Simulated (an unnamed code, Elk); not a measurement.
HfO2 at several volumes, all electrons

```
Hf O
1.0
     0.00000    2.55750    2.55750
     2.55750    0.00000    2.55750
     2.55750    2.55750    0.00000
Hf O
1 2
Direct
  0.00000 0.00000 0.00000
  0.25000 0.25000 0.25000
  0.75000 0.75000 0.75000
```

Atoms are numbered in the order listed.

The cell is COD entry 9009016, as deposited and not checked against the literature; nothing was relaxed.

Spin–orbit coupling is left out, though it moves levels of the heavy atoms by tenths of an eV or more.

These are results of DFT, PBE, all-electron APW+lo, Dirac cores, scalar-relativistic bands in Elk 11.2.3 with local patches, not measurements.

Numerical set-up: a Γ-centred 9×9×9 k mesh, Fermi–Dirac smearing of 0.0136 eV, R·Kmax = 8 on the mean sphere radius, lmax = 10, no spin polarisation; the unnamed code's LAPW agrees with Elk's plain run of this crystal within 0.15 eV in the gap (where the two part, Elk's levels and gaps are left out).

Sphere radii are held at Hf 2.33, O 1.50 bohr in all runs.

| run | gap on the k mesh (eV) | sphere charge Hf1 (e) | sphere charge O2 (e) |
| --- | --- | --- | --- |
| V/V(cell) = 0.94 | 3.99 | 69.182 | 6.954 |
| V/V(cell) = 0.96 | 3.94 | 69.144 | 6.940 |
| V/V(cell) = 0.98 | 3.89 | 69.109 | 6.927 |
| V/V(cell) = 0.99 | 3.86 | 69.092 | 6.921 |
| V/V(cell) = 1 | 3.84 | 69.076 | 6.915 |
| V/V(cell) = 1.01 | 3.81 | 69.060 | 6.909 |
| V/V(cell) = 1.02 | 3.78 | 69.045 | 6.903 |
| V/V(cell) = 1.04 | ? | 69.016 | 6.891 |
| V/V(cell) = 1.06 | ? | 68.990 | 6.880 |

(1) Fill in "gap on the k mesh (eV)" for the row "V/V(cell) = 1.06".

(2) Give the missing entry: row "V/V(cell) = 1.04", column "gap on the k mesh (eV)".

Answers

(1) 3.68.

(2) 3.73.

Wall time of the runs with 3 atoms in the input: unnamed code, 18 s. They ran on one thread of Arm Neoverse V1 or Intel Xeon 6975P-C (Granite Rapids), where recorded. Each time covers all that its run computed. Some hosts were shared with other jobs. The unnamed code was a development build.
